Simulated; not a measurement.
Crystal: CsI.

```
Cs I
1.0
     4.56670    0.00000    0.00000
     0.00000    4.56670    0.00000
     0.00000    0.00000    4.56670
Cs I
1 1
Direct
  0.00000 0.00000 0.00000
  0.50000 0.50000 0.50000
```

* Program: an electronic-structure code
* Task: relaxation of cell and atoms
* Functional: PBE
* Potentials or basis: built-in PAW
* Cutoff: 420 eV (not typed: the program's choice for these potentials)
* k mesh: 6 × 6 × 6
* Occupations: fermi-dirac, width 0.05 eV
* Spin: no spin polarisation

At the start: volume 47.62 Å³/atom.

Q: Where does the relaxation end?

A: It ends after 5 steps and the volume is 50.79 Å³/atom (+6.7 %); space group Pm-3m (No. 221, to 0.05 Å).

The path:
```csv
step,energy change (eV),largest force (eV/Å),volume (Å³)
1,0.0000,0.0000,95.24
2,-0.0077,0.0000,97.28
3,-0.0138,0.0000,101.10
4,-0.0138,0.0000,101.59
5,-0.0140,0.0000,101.59
```

Final structure:
```
CELL_PARAMETERS angstrom
4.66601 0.00000 0.00000
0.00000 4.66601 0.00000
0.00000 0.00000 4.66601
ATOMIC_POSITIONS crystal
Cs 0.00000 0.00000 0.00000
I 0.50000 0.50000 0.50000
```

Caveat: the plane-wave basis is chosen anew once the cell has moved, so the energies of steps on either side of that aren't comparable.

The PBE cell relaxation behind this (2 atoms in its input) took 3.7 s of wall time on 2 threads of AMD EPYC 7R13 (Zen 3), with a peak memory of 0.45 GiB. The command was `dft run input.yaml --threads 2 --pin off --max-ram 5632MiB --backend cpu --events-out ev --progress --plain --runs-dir out`. The host was shared with other jobs. The program was a development build.
